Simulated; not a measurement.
# TiAu (Pmma): settings compared

The runs below take TiAu through relaxation of cell and atoms, with RPBE+D4, revPBE+D3(BJ).

Everything below comes from runs of the program. Logs are shortened: lines on timing, memory, paths and dates and some standing lists are left out, and cuts for length are marked.

**1. The crystal as given**

It takes space group Pmma (No. 51, orthorhombic). Conventional cell: a = 4.615 Å, b = 2.955 Å, c = 4.948 Å, α = 90.00°, β = 90.00°, γ = 90.00°. Around Au (site symmetry mm2) lie 8 Ti at 2.83 to 2.90 Å and 4 Au at 2.89 to 2.96 Å. Ti (site symmetry mm2) is surrounded by 8 Au at 2.83 to 2.90 Å and 4 Ti at 2.91 to 2.96 Å.

The cell is a database's computed one.

**2. Relaxation of cell and atoms, RPBE+D4**

input.yaml

```yaml
crystal:
  lattice:
    - [4.61507137, 0.0, 0.0]
    - [0.0, 2.9551944, 0.0]
    - [0.0, 0.0, 4.947513]
  atoms:
    - { symbol: Au, position: [0.75, 0.5, 0.67588952] }
    - { symbol: Au, position: [0.25, 0.5, 0.32411048] }
    - { symbol: Ti, position: [0.75, 0.0, 0.17980949] }
    - { symbol: Ti, position: [0.25, 0.0, 0.82019051] }
hamiltonian:
  xc: rpbe
  pseudopotentials: { kind: paw }
  dispersion: d4
kpoints:
  mp_grid: { grid: [6, 9, 6] }
scf:
  occupations: { method: fermi_dirac, width: 0.05 }
output:
  forces: true
  stress: true
relax:
  f_tol: 0.01
  max_steps: 40
  cell: { stress_tol: 0.05 }
```

Potentials or basis: built-in PAW.

On the command line:

```console
$ dft run input.yaml --threads 2 --pin off --max-ram 5632MiB --backend cpu --events-out ev --progress --plain --runs-dir out
```

The log of the run:

```text
Warning: RAYON_NUM_THREADS=2 ignored (pool sized by the plan → 2); use --threads N
Engine: dft, x86_64-unknown-linux-gnu
Pseudopotentials: kind: paw
Pseudopotential: Au, paw, valence charge 19, recommended cutoff 420 eV (normal), Au.paw
Pseudopotential: Ti, paw, valence charge 12, recommended cutoff 420 eV (normal), Ti.paw
Functional definition: RPBE
  parameter kappa = 0.804
  parameter beta = 0.06672455060314922
  exchange = rpbe_x(kappa = kappa, mu = beta*pi^2/3)
  correlation = pbe_c(beta = beta)
Crystal: 4 atoms, lattice volume = 67.476 Å³
Basis set: ecut = 420 eV, 1311 PW (Γ), exchange–correlation on 64×40×72 points (8 copies of the dense FFT grid, shifted against one another)
Bands: 38, of which v1, the nominal top of the filled ones, is band 31 counted from 1 (30 counted from 0)
Symmetry: 8 space group operations
Space group: Pmma (ITA 51), of the structure as read, at distance tolerance 4.1e-5 Å
k-points: 80 of 324
Non-local potential: Au, projectors of the file, l = 0: 3, l = 1: 2, l = 2: 2, l = 3: 1
Non-local potential: Ti, projectors of the file, l = 0: 3, l = 1: 2, l = 2: 3, l = 3: 1
PAW form: soft (Blöchl's): semilocal exchange-correlation on the pseudo side does not see the compensation charge
PAW frozen core: Au, regenerated for the run's functional, and the local potential with it (the file was generated under x = pbe(κ = 0.804, μ = 0.2195149727645171), c = pbe(β = 0.06672455060314922))
PAW frozen core: Ti, regenerated for the run's functional, and the local potential with it (the file was generated under x = pbe(κ = 0.804, μ = 0.2195149727645171), c = pbe(β = 0.06672455060314922))
PAW one-centre angular grid: Au, 590 points (default); XC on 64 Gauss nodes
PAW one-centre angular grid: Ti, 590 points (default); XC on 64 Gauss nodes
Initial density: superposition of atomic densities (neutral atoms: chi_scale 0, normalization atom), corrected by the library's trained network
Initial wavefunctions: pseudopotential atomic-orbital guess
Functional: x = rpbe, c = pbe(β = 0.06672455060314922)
SCF iter   1: F=—  HF=-31339.632638 eV  |F-HF|=—  |Δ(HF+E_count)|=         —  Δρ=4.60e-3  dr2=8.48e-3  ethr=1.77e-3  ⟨swp⟩=3.7  Hψ=9232  notcnv=0
preconditioner: auto → Kerker (q_TF=auto, 2.690 Å⁻¹)  [metal: Δε(μ)=0.002 eV  Ē_g=5.609 eV  σ=0.050 eV  W_gap=0.01  n_scr=20 (ndim 8)  ℏωp=24.8 eV  f_vac=0.000  D(μ)=6.49/eV (n_scr^D=74)]
SCF iter   2: F=—  HF=-31339.634480 eV  |F-HF|=—  |Δ(HF+E_count)|=   1.84e-3  Δρ=2.71e-3  dr2=4.07e-3  ethr=1.37e-5  ⟨swp⟩=2.0  Hψ=4140  notcnv=0
SCF iter   3: F=—  HF=-31339.634605 eV  |F-HF|=—  |Δ(HF+E_count)|=   1.25e-4  Δρ=4.17e-4  dr2=2.43e-4  ethr=6.57e-6  ⟨swp⟩=2.1  Hψ=4026  notcnv=0
SCF iter   4: F=—  HF=-31339.634562 eV  |F-HF|=—  |Δ(HF+E_count)|=   4.29e-5  Δρ=1.24e-4  dr2=1.80e-5  ethr=3.92e-7  ⟨swp⟩=2.2  Hψ=4311  notcnv=0
SCF iter   5: F=—  HF=-31339.634609 eV  |F-HF|=—  |Δ(HF+E_count)|=   4.73e-5  Δρ=3.85e-5  dr2=1.13e-6  ethr=2.90e-8  ⟨swp⟩=2.2  Hψ=4041  notcnv=0
SCF iter   6: F=-31339.634609 eV  HF=-31339.634609 eV  |F-HF|=1.50e-8  |Δ(HF+E_count)|=   4.12e-8  Δρ=1.17e-5  dr2=6.88e-8  ethr=1.61e-10  ⟨swp⟩=3.0  Hψ=11996  notcnv=0
SCF 1 converged in 6 iterations: F = -31339.634609 eV  dr2 = 6.88e-8
relax step   1: F+E_penalty+E_count = -31339.63460948 eV  Δ(F+E_penalty+E_count) = +0.000e0 eV  max|allowed force component| = 2.669e-1 eV/Å  Δτ_max = 0.0000 Å  P = -3.159 GPa  Ω = 67.476 Å³  (6 SCF iters, dr2 threshold 1.00e-7 eV, accepted)
Crystal: 4 atoms, lattice volume = 63.741 Å³
Basis set: ecut = 420 eV, 1239 PW (Γ), exchange–correlation on 64×40×72 points (8 copies of the dense FFT grid, shifted against one another)
Initial density: handed on by an earlier stage of this run
Initial wavefunctions: those handed on with the density
iter 1 solved again at ethr=1.33e-3 eV; its pass at ethr=3.10e-3 eV (dr2=8.27e-1 eV) is discarded
SCF iter   1: F=—  HF=-31339.818701 eV  |F-HF|=—  |Δ(HF+E_count)|=         —  Δρ=2.75e-2  dr2=8.27e-1  ethr=1.33e-3  ⟨swp⟩=1.0  Hψ=13249  notcnv=0
preconditioner: auto → Kerker (q_TF=auto, 2.716 Å⁻¹)  [metal: Δε(μ)=0.005 eV  Ē_g=5.742 eV  σ=0.050 eV  W_gap=0.02  n_scr=20 (ndim 8)  ℏωp=25.5 eV  f_vac=0.000  D(μ)=4.69/eV (n_scr^D=46)]
SCF iter   2: F=—  HF=-31339.675879 eV  |F-HF|=—  |Δ(HF+E_count)|=   1.43e-1  Δρ=1.47e-2  dr2=2.73e-1  ethr=1.33e-3  ⟨swp⟩=2.0  Hψ=3486  notcnv=0
SCF iter   3: F=—  HF=-31339.607829 eV  |F-HF|=—  |Δ(HF+E_count)|=   6.80e-2  Δρ=2.21e-3  dr2=5.14e-3  ethr=4.41e-4  ⟨swp⟩=2.0  Hψ=4974  notcnv=0  defer=8
SCF iter   4: F=—  HF=-31339.606943 eV  |F-HF|=—  |Δ(HF+E_count)|=   8.86e-4  Δρ=6.87e-4  dr2=4.95e-4  ethr=8.29e-6  ⟨swp⟩=2.1  Hψ=4415  notcnv=0  defer=8
SCF iter   5: F=—  HF=-31339.606851 eV  |F-HF|=—  |Δ(HF+E_count)|=   9.27e-5  Δρ=2.05e-4  dr2=4.33e-5  ethr=7.98e-7  ⟨swp⟩=2.5  Hψ=4352  notcnv=0  defer=8
SCF iter   6: F=—  HF=-31339.606766 eV  |F-HF|=—  |Δ(HF+E_count)|=   8.44e-5  Δρ=5.28e-5  dr2=1.95e-6  ethr=6.99e-8  ⟨swp⟩=2.0  Hψ=4281  notcnv=0  defer=8
SCF iter   7: F=-31339.606766 eV  HF=-31339.606766 eV  |F-HF|=9.24e-8  |Δ(HF+E_count)|=   2.12e-7  Δρ=1.80e-5  dr2=2.41e-7  ethr=6.45e-10  ⟨swp⟩=4.2  Hψ=10298  notcnv=0
SCF 2 converged in 7 iterations: F = -31339.606766 eV  dr2 = 2.41e-7
relax step   2: F+E_penalty+E_count = -31339.60676609 eV  Δ(F+E_penalty+E_count) = +2.784e-2 eV  max|allowed force component| = 2.740e-1 eV/Å  Δτ_max = 0.0894 Å  P = +6.712 GPa  Ω = 63.741 Å³  energy of the carried Pulay correction = +1.172e-3 eV  (7 SCF iters, dr2 threshold 4.00e-7 eV, rejected (line search))
Crystal: 4 atoms, lattice volume = 66.321 Å³
Basis set: ecut = 420 eV, 1303 PW (Γ), exchange–correlation on 64×40×72 points (8 copies of the dense FFT grid, shifted against one another)
[... 25 lines left out ...]
Crystal: 4 atoms, lattice volume = 66.113 Å³
iter 1 solved again at ethr=8.12e-7 eV; its pass at ethr=3.10e-3 eV (dr2=5.03e-4 eV) is discarded
SCF iter   1: F=—  HF=-31339.679952 eV  |F-HF|=—  |Δ(HF+E_count)|=         —  Δρ=7.25e-4  dr2=4.77e-4  ethr=8.12e-7  ⟨swp⟩=2.0  Hψ=12285  notcnv=0
preconditioner: auto → Kerker (q_TF=auto, 2.699 Å⁻¹)  [metal: Δε(μ)=0.010 eV  Ē_g=5.736 eV  σ=0.050 eV  W_gap=0.05  n_scr=20 (ndim 8)  ℏωp=25.0 eV  f_vac=0.000  D(μ)=5.80/eV (n_scr^D=68)]
SCF iter   2: F=—  HF=-31339.679859 eV  |F-HF|=—  |Δ(HF+E_count)|=   9.33e-5  Δρ=3.72e-4  dr2=1.49e-4  ethr=7.70e-7  ⟨swp⟩=1.0  Hψ=3043  notcnv=0
SCF iter   3: F=—  HF=-31339.679816 eV  |F-HF|=—  |Δ(HF+E_count)|=   4.30e-5  Δρ=6.76e-5  dr2=7.84e-6  ethr=2.41e-7  ⟨swp⟩=2.0  Hψ=4168  notcnv=0
SCF iter   4: F=—  HF=-31339.679772 eV  |F-HF|=—  |Δ(HF+E_count)|=   4.42e-5  Δρ=2.54e-5  dr2=5.55e-7  ethr=1.27e-8  ⟨swp⟩=2.0  Hψ=4186  notcnv=0
iter 5 did not close the SCF: its close was put off for the readings that it lacked (scf_convergence_deferred on its scf_iter line)
SCF iter   5: F=-31339.679772 eV  HF=-31339.679772 eV  |F-HF|=2.08e-8  |Δ(HF+E_count)|=   1.17e-7  Δρ=6.70e-6  dr2=3.57e-8  ethr=8.96e-10  ⟨swp⟩=2.5  Hψ=4429  notcnv=0
SCF iter   6: F=-31339.679772 eV  HF=-31339.679772 eV  |F-HF|=2.00e-9  |Δ(HF+E_count)|=   6.33e-9  Δρ=2.05e-6  dr2=3.37e-9  ethr=5.76e-11  ⟨swp⟩=2.0  Hψ=9264  notcnv=0
SCF 5 converged in 6 iterations: F = -31339.679772 eV  dr2 = 3.37e-9
relax step   5: F+E_penalty+E_count = -31339.67977164 eV  Δ(F+E_penalty+E_count) = -8.759e-5 eV  max|allowed force component| = 7.431e-3 eV/Å  Δτ_max = 0.0027 Å  P = -0.023 GPa  Ω = 66.113 Å³  energy of the carried Pulay correction = +4.201e-4 eV  (6 SCF iters, dr2 threshold 1.23e-7 eV, accepted)
Crystal: 4 atoms, lattice volume = 66.101 Å³
iter 1 solved again at ethr=2.93e-8 eV; its pass at ethr=3.10e-3 eV (dr2=1.82e-5 eV) is discarded
SCF iter   1: F=—  HF=-31339.679830 eV  |F-HF|=—  |Δ(HF+E_count)|=         —  Δρ=1.35e-4  dr2=1.82e-5  ethr=2.93e-8  ⟨swp⟩=2.3  Hψ=12116  notcnv=0
preconditioner: auto → Kerker (q_TF=auto, 2.699 Å⁻¹)  [metal: Δε(μ)=0.012 eV  Ē_g=5.735 eV  σ=0.050 eV  W_gap=0.06  n_scr=20 (ndim 8)  ℏωp=25.0 eV  f_vac=0.000  D(μ)=5.82/eV (n_scr^D=68)]
SCF iter   2: F=—  HF=-31339.679793 eV  |F-HF|=—  |Δ(HF+E_count)|=   3.69e-5  Δρ=6.21e-5  dr2=4.98e-6  ethr=2.93e-8  ⟨swp⟩=1.3  Hψ=3074  notcnv=0
SCF iter   3: F=—  HF=-31339.679786 eV  |F-HF|=—  |Δ(HF+E_count)|=   7.91e-6  Δρ=1.71e-5  dr2=5.34e-7  ethr=8.04e-9  ⟨swp⟩=1.7  Hψ=3154  notcnv=0
SCF iter   4: F=—  HF=-31339.679785 eV  |F-HF|=—  |Δ(HF+E_count)|=   1.34e-7  Δρ=5.47e-6  dr2=2.85e-8  ethr=8.61e-10  ⟨swp⟩=2.1  Hψ=3965  notcnv=0
iter 5 did not close the SCF: its close was put off for the readings that it lacked (scf_convergence_deferred on its scf_iter line)
SCF iter   5: F=-31339.679785 eV  HF=-31339.679785 eV  |F-HF|=9.31e-10  |Δ(HF+E_count)|=   5.66e-9  Δρ=1.43e-6  dr2=1.44e-9  ethr=4.60e-11  ⟨swp⟩=2.0  Hψ=4349  notcnv=0
SCF iter   6: F=-31339.679785 eV  HF=-31339.679785 eV  |F-HF|=5.09e-11  |Δ(HF+E_count)|=  3.49e-10  Δρ=4.45e-7  dr2=1.05e-10  ethr=2.32e-12  ⟨swp⟩=1.6  Hψ=8551  notcnv=0
SCF 6 converged in 6 iterations: F = -31339.679785 eV  dr2 = 1.05e-10
relax step   6: F+E_penalty+E_count = -31339.67978538 eV  Δ(F+E_penalty+E_count) = -1.374e-5 eV  max|allowed force component| = 1.292e-3 eV/Å  Δτ_max = 0.0004 Å  P = +0.003 GPa  Ω = 66.101 Å³  energy of the carried Pulay correction = +4.238e-4 eV  (6 SCF iters, dr2 threshold 6.80e-9 eV, accepted)
Initial wavefunctions: pseudopotential atomic-orbital guess (no wavefunctions were taken with the density)
iter 1 solved again at ethr=7.92e-9 eV; its pass at ethr=3.10e-3 eV (dr2=4.91e-6 eV) is discarded
SCF iter   1: F=—  HF=-31339.679389 eV  |F-HF|=—  |Δ(HF+E_count)|=         —  Δρ=6.87e-5  dr2=3.66e-7  ethr=7.92e-9  ⟨swp⟩=4.0  Hψ=18443  notcnv=0
preconditioner: auto → Kerker (q_TF=auto, 2.699 Å⁻¹)  [metal: Δε(μ)=0.012 eV  Ē_g=5.736 eV  σ=0.050 eV  W_gap=0.06  n_scr=20 (ndim 8)  ℏωp=25.0 eV  f_vac=0.000  D(μ)=5.82/eV (n_scr^D=68)]
SCF iter   2: F=—  HF=-31339.679352 eV  |F-HF|=—  |Δ(HF+E_count)|=   3.71e-5  Δρ=3.56e-5  dr2=9.49e-8  ethr=5.90e-10  ⟨swp⟩=2.1  Hψ=4729  notcnv=0
SCF iter   3: F=—  HF=-31339.679353 eV  |F-HF|=—  |Δ(HF+E_count)|=   1.05e-6  Δρ=3.57e-6  dr2=1.30e-9  ethr=1.53e-10  ⟨swp⟩=2.0  Hψ=5520  notcnv=0
SCF iter   4: F=—  HF=-31339.679353 eV  |F-HF|=—  |Δ(HF+E_count)|=   7.63e-9  Δρ=6.29e-7  dr2=1.58e-10  ethr=2.10e-12  ⟨swp⟩=2.0  Hψ=4507  notcnv=0
iter 5 did not close the SCF: its close was put off for the readings that it lacked (scf_convergence_deferred on its scf_iter line)
SCF iter   5: F=-31339.679353 eV  HF=-31339.679353 eV  |F-HF|=3.64e-12  |Δ(HF+E_count)|=  9.82e-11  Δρ=1.37e-7  dr2=1.34e-11  ethr=1.00e-12  ⟨swp⟩=1.0  Hψ=3040  notcnv=0
SCF iter   6: F=-31339.679353 eV  HF=-31339.679353 eV  |F-HF|=0.00e0  |Δ(HF+E_count)|=  1.09e-11  Δρ=3.38e-8  dr2=7.03e-13  ethr=1.00e-12  ⟨swp⟩=2.7  Hψ=9171  notcnv=0
SCF 7 converged in 6 iterations: F = -31339.679353 eV  dr2 = 7.03e-13
relax step   7: F+E_penalty+E_count = -31339.67935313 eV  Δ(F+E_penalty+E_count) = +4.322e-4 eV  max|allowed force component| = 1.304e-3 eV/Å  Δτ_max = 0.0000 Å  P = +0.008 GPa  Ω = 66.101 Å³  stress off target by 1.43e-2 GPa  SCF on the basis re-selected at this cell (its energy is not comparable with the rows above)  (6 SCF iters)
basis re-selected at this cell: Δ(F+E_penalty+E_count) = +4.322e-4 eV, ΔP = +0.005 GPa vs the last step (what re-selecting the basis moved, of the pressure what is left beyond the Pulay correction that the steps carried, after the strain that the cell walked since its last selection, with what the two solves' SCF thresholds leave and, on support functions, any second-order correction that the steps lacked; it is no measure of the basis error at this ecutwfc). This SCF's stress stands 1.43e-2 GPa from its target on what of the cell is left free (relax.cell.stress_tol is 5.00e-2 GPa) and its largest allowed force component is 1.30e-3 eV/Å (relax.f_tol is 1.00e-2 eV/Å): within both
SCF converged after 6 iterations
Free energy (F): -31339.679353 eV
Harris-Foulkes:  -31339.679353 eV  (|F-HF|=0.00e0)
Internal energy: -31339.633769 eV  (E = F + TS)
E sigma→0 (E₀):  -31339.656561 eV
Entropy (-TS):   -0.045584 eV (-11.396 meV/atom)
Fermi energy:    18.301935 eV
--- Per-component energies (eV) ---
  E_band       = -743.936020
  E_kinetic    = 1754.309377
  E_local      = -5213.508922  (includes V_loc(G=0)·N_el)
  E_nonlocal   = 154.078471
  E_hartree    = 2208.545270
  E_xc         = -655.363034
  E_vxc        = -799.085869  (∫ρ·V_xc dr)
  E_paw        = -21541.012058  (= ΣΔE_a)
  E_vpaw       = -1056.822874  (= ΣTr[D̂ρ^β])
  E_aug_tail   = 0.003231  (compensation charges beyond the density's cutoff)
  E_ewald      = -8043.240291
  E_disp       = -3.246865  (pairwise vdW)
  E_core_change = -0.198948  (= ΣΔE_core)
  E_smearing   = -0.045584  (= −TS)
  E_closure    = 0.000000  (closes the sum)
  Σ components = -31339.679353   (vs F -31339.679353, Δ=0.00e0)
--- Forces (eV/Å), atoms counted from 1 ---
  atom   1  Au     0.00000000     0.00000000     0.00130379
  atom   2  Au     0.00000000     0.00000000    -0.00130379
  atom   3  Ti     0.00000000     0.00000000    -0.00116520
  atom   4  Ti     0.00000000     0.00000000     0.00116520
  max |Σ_I F_I| component: 0.00e0 eV/Å
--- Stress (GPa, compression-positive) ---
        0.005966       0.000000       0.000000
        0.000000       0.004562       0.000000
        0.000000       0.000000       0.014281
  P = ⅓ Tr σ = 0.0083 GPa (0.083 kbar)
--- Relaxed structure (6 steps of the walk, 5 accepted, 1 SCFs on fresh bases) ---
  F+E_penalty+E_count = -31339.67935313 eV   max|allowed force component| = 1.304e-3 eV/Å   (the final SCF, on the basis selected at the relaxed cell)
  cell:  # Å, volume = 66.1008 Å³
    - [4.647342431805654, 0.0, 0.0]
    - [0.0, 2.8913744617794634, 0.0]
    - [0.0, 0.0, 4.919233622140095]
  atoms:
    - { symbol: Au, position: [0.75, 0.5, 0.683883520410286] }
    - { symbol: Au, position: [0.25, 0.5, 0.31611647958971395] }
    - { symbol: Ti, position: [0.75, 0.0, 0.1886479457802975] }
    - { symbol: Ti, position: [0.25, 0.0, 0.8113520542197026] }
```

Wall time 31 s (2 threads of Intel Xeon Platinum 8259CL at 2.50GHz (Skylake/Cascade Lake), shared host); peak memory 0.53 GiB.

What came out:

| Property | Result |
| --- | --- |
| Free energy | -31339.6794 eV |
| Relaxed volume | 16.53 Å³/atom |
| Relaxed cell | a = 4.647 Å, b = 2.891 Å, c = 4.919 Å, α = 90.00°, β = 90.00°, γ = 90.00° |
| Space group after relaxing (to 0.05 Å) | Pmma (No. 51) |
| Energy gained by relaxing | 11.2 meV/atom |
| Ionic steps | 6 |
| Pressure after relaxing | 0.0 GPa |

The path:
| step | energy change (eV) | largest force (eV/Å) | volume (Å³) |
| --- | --- | --- | --- |
| 1 | 0.0000 | 0.2669 | 67.48 |
| 2 | -0.0440 | 0.0560 | 66.32 |
| 3 | -0.0451 | 0.0079 | 66.05 |
| 4 | -0.0452 | 0.0074 | 66.11 |
| 5 | -0.0452 | 0.0013 | 66.10 |
| 6 | -0.0447 | 0.0013 | 66.10 |

Final structure:
```
CELL_PARAMETERS angstrom
4.64734 0.00000 0.00000
0.00000 2.89137 0.00000
0.00000 0.00000 4.91923
ATOMIC_POSITIONS crystal
Au 0.75000 0.50000 0.68388
Au 0.25000 0.50000 0.31612
Ti 0.75000 0.00000 0.18865
Ti 0.25000 0.00000 0.81135
```

Caveat: the plane-wave basis is chosen anew once the cell has moved, so the energies of steps on either side of that aren't comparable; the PAW data sets come from PBE, with cores solved anew for the run's functional, which leaves a small shift of forces and pressure. Spin-orbit coupling is left out, which matters for the levels of Au.

**3. Relaxation of cell and atoms, revPBE+D3(BJ)**

input.yaml, as its differences from that of step 2:

```diff
@@ -11,5 +11,5 @@
 hamiltonian:
-  xc: rpbe
+  xc: revpbe
   pseudopotentials: { kind: paw }
-  dispersion: d4
+  dispersion: d3bj
 kpoints:
```

Potentials or basis: built-in PAW.

On the command line:

```console
$ dft run input.yaml --threads 2 --pin off --max-ram 5632MiB --backend cpu --events-out ev --progress --plain --runs-dir out
```

Wall time 25 s (2 threads of Intel Xeon Platinum 8259CL at 2.50GHz (Skylake/Cascade Lake), shared host); peak memory 0.53 GiB.

The run converged. Its results:

* Free energy: -31330.8083 eV
* Relaxed volume: 15.89 Å³/atom
* Relaxed cell: a = 4.590 Å, b = 2.833 Å, c = 4.886 Å, α = 90.00°, β = 90.00°, γ = 90.00°
* Space group after relaxing (to 0.05 Å): Pmma (No. 51)
* Energy gained by relaxing: 35.4 meV/atom
* Ionic steps: 6
* Pressure after relaxing: 0.0 GPa
* Largest force after relaxing: 0.006 eV/Å

Forces on the atoms (eV/Å):
```
Au   0.000  0.000  0.004
Au   0.000  0.000 -0.004
Ti   0.000  0.000 -0.006
Ti   0.000  0.000  0.006
```

The path:
| step | energy change (eV) | largest force (eV/Å) | volume (Å³) |
| --- | --- | --- | --- |
| 1 | 0.0000 | 0.2586 | 67.48 |
| 2 | -0.0475 | 0.2148 | 60.52 |
| 3 | -0.1401 | 0.0294 | 64.00 |
| 4 | -0.1428 | 0.0132 | 63.59 |
| 5 | -0.1431 | 0.0062 | 63.54 |
| 6 | -0.1418 | 0.0063 | 63.54 |

Final structure:
```yaml
crystal:
  lattice:
    - [4.59027, 0.00000, 0.00000]
    - [0.00000, 2.83322, 0.00000]
    - [0.00000, 0.00000, 4.88594]
  atoms:
    - { symbol: Au, position: [0.75000, 0.50000, 0.68051] }
    - { symbol: Au, position: [0.25000, 0.50000, 0.31949] }
    - { symbol: Ti, position: [0.75000, 0.00000, 0.18419] }
    - { symbol: Ti, position: [0.25000, 0.00000, 0.81581] }
```

Caveat: the plane-wave basis is chosen anew once the cell has moved, so the energies of steps on either side of that aren't comparable; the PAW data sets come from PBE, with cores solved anew for the run's functional, which leaves a small shift of forces and pressure. The run has no spin-orbit coupling, so splittings on Au are missing.
